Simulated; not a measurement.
Crystal: As.

```
As
1.0
     1.88080    1.08588    3.51406
    -1.88080    1.08588    3.51406
     0.00000   -2.17176    3.51406
As
2
Cartesian
  0.0000 0.0000 2.3825
  0.0000 0.0000 8.1597
```

| Property | Result |
| --- | --- |
| Program | unnamed code |
| Task | relaxation of cell and atoms |
| Functional | RPBE |
| Potentials or basis | built-in PAW |
| Cutoff | 420 eV (not typed: the program's choice for these potentials) |
| k mesh | 9 × 9 × 9 |
| Occupations | fermi-dirac, width 0.05 eV |
| Spin | no spin polarisation |

At the start: volume 21.53 Å³/atom.

How do energy, volume and symmetry change on relaxing?

It ends after 37 steps and the volume is 39.81 Å³/atom (+84.9 %); space group R-3m (No. 166, to 0.05 Å).

Step by step:
```csv
step,energy change (eV),largest force (eV/Å),volume (Å³)
1,0.0000,0.4610,43.06
2,-0.0498,0.1485,48.06
3,-0.0590,0.0972,47.27
4,-0.0616,0.0523,47.38
5,-0.0668,0.0239,48.48
6,-0.0702,0.0407,49.89
7,-0.0705,0.0109,50.09
8,-0.0705,0.0047,50.27
9,-0.0790,0.0022,50.27
10,-0.0883,0.0035,51.62
11,-0.0981,0.0520,53.06
12,-0.1093,0.0774,54.51
13,-0.1193,0.0858,55.93
14,-0.1228,0.0884,58.43
15,-0.1245,0.0413,57.66
16,-0.1245,0.0032,57.75
17,-0.1435,0.0072,57.75
18,-0.1587,0.0238,59.48
19,-0.1714,0.0054,61.35
20,-0.1811,0.0043,63.27
21,-0.1869,0.0167,65.21
22,-0.1877,0.0455,66.42
23,-0.1879,0.0005,66.52
24,-0.1879,0.0007,66.32
25,-0.1960,0.0028,66.32
26,-0.2004,0.0025,67.82
27,-0.2048,0.0014,69.87
28,-0.2076,0.0262,71.77
29,-0.2086,0.0172,73.71
30,-0.2086,0.0010,73.87
31,-0.2086,0.0016,74.05
32,-0.2114,0.0001,74.05
33,-0.2125,0.0063,75.48
34,-0.2133,0.0200,77.46
35,-0.2135,0.0276,79.41
36,-0.2135,0.0009,79.63
37,-0.2144,0.0004,79.63
```

Final structure:
```
As
1.0
     1.82348    1.05279    6.91312
    -1.82348    1.05279    6.91312
     0.00000   -2.10557    6.91312
As
2
Direct
  0.20016 0.20016 0.20016
  0.79984 0.79984 0.79984
```

Caveat: the volume moved by over 15 %; the plane-wave basis is chosen anew once the cell has moved, so the energies of steps on either side of that aren't comparable; the volume moved by +85 % from the deposited cell, more than functionals usually miss; the PAW data sets come from PBE, with cores solved anew for the run's functional, which leaves a small shift of forces and pressure.

Time and hardware: the RPBE cell relaxation behind this (2 atoms in its input) took 89 s of wall time on 2 threads of Arm Neoverse V2, with a peak memory of 0.5 GiB. Launch command: `dft run input.yaml --threads 2 --pin off --max-ram 5632MiB --backend cpu --events-out ev --progress --plain --runs-dir out`. The host was shared, so the time is rough. The program was a development build.
